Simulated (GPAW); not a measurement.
Wanted: an ASE script for a GPAW 26.7.0 run.

```
Task                : relaxation of cell and atoms
Functional          : PBEsol
Potentials or basis : PAW data sets generated in the run's folder for this functional
Cutoff              : 800 eV
Basis               : pw
k mesh              : 10 × 10 × 10
Occupations         : fermi-dirac, width 0.05 eV
Spin                : no spin polarisation
Target pressure     : 10 GPa
Maxiter             : 150
Optimizer           : BFGS
Fmax                : 0.02 eV/Å
Max steps           : 60
Target pressure     : 10 GPa
Convergence         : density=1e-05 forces=0.0001
```

Crystal: ZrC.

```xyz
2
Lattice="0.0000 2.3650 2.3650 2.3650 0.0000 2.3650 2.3650 2.3650 0.0000" Properties=species:S:1:pos:R:3 pbc="T T T"
Zr    2.3650    2.3650    2.3650
C     0.0000    0.0000    0.0000
```

The input as run:

run.py

```python
from ase import Atoms
from ase.filters import FrechetCellFilter
from ase.io import write
from ase.optimize import BFGS
from ase.units import GPa
from gpaw import GPAW, PW, setup_paths

setup_paths.insert(0, '.')

atoms = Atoms(['Zr', 'C'],
              cell=[[0.0, 2.365, 2.365],
                    [2.365, 0.0, 2.365],
                    [2.365, 2.365, 0.0]],
              scaled_positions=[[0.5, 0.5, 0.5],
                                [0.0, 0.0, 0.0]],
              pbc=True)

calc = GPAW(mode=PW(800),
            xc='PBEsol',
            kpts={'size': (10, 10, 10), 'gamma': True},
            occupations={'name': 'fermi-dirac', 'width': 0.05},
            nbands=18,
            convergence={'density': 1e-05, 'forces': 0.0001},
            maxiter=150,
            txt='gpaw.txt')
atoms.calc = calc
opt = BFGS(FrechetCellFilter(atoms, scalar_pressure=10 * GPa), trajectory='relax.traj', logfile='-')
done = opt.run(fmax=0.02, steps=60)
calc.write('gs.gpw')
write('result.traj', atoms)
print('Converged:', done)
print('Cell:', atoms.cell.cellpar().round(4))
print('Volume:', round(atoms.get_volume(), 4))
print(atoms.get_scaled_positions().round(5))
```

Potentials or basis: PAW data sets generated in the run's folder for this functional, pw.

Run with:

```bash
$ gpaw-setup -f PBEsol C Zr
$ OMP_NUM_THREADS=1 python run.py
```

Results of the run:

| Quantity | Value |
| --- | --- |
| Relaxed volume | 12.19 Å³/atom |
| Relaxed cell | a = 3.255 Å, b = 3.255 Å, c = 3.255 Å, α = 60.00°, β = 60.00°, γ = 60.00° |
| Space group after relaxing (to 0.05 Å) | Fm-3m (No. 225) |
| Energy change on relaxing (the enthalpy is what falls) | -1.0 meV/atom |
| Ionic steps | 4 |
| Pressure after relaxing | 10.0 GPa |
| Band gap on the k mesh | none (metal or under the smearing width) |

Caveat: the real-space grid changes only in steps as the cell moves.

Wall time 47 s on 1 thread of Intel(R) Xeon(R) 6975P-C (Granite Rapids), on a shared host, peak memory 0.25 GiB.
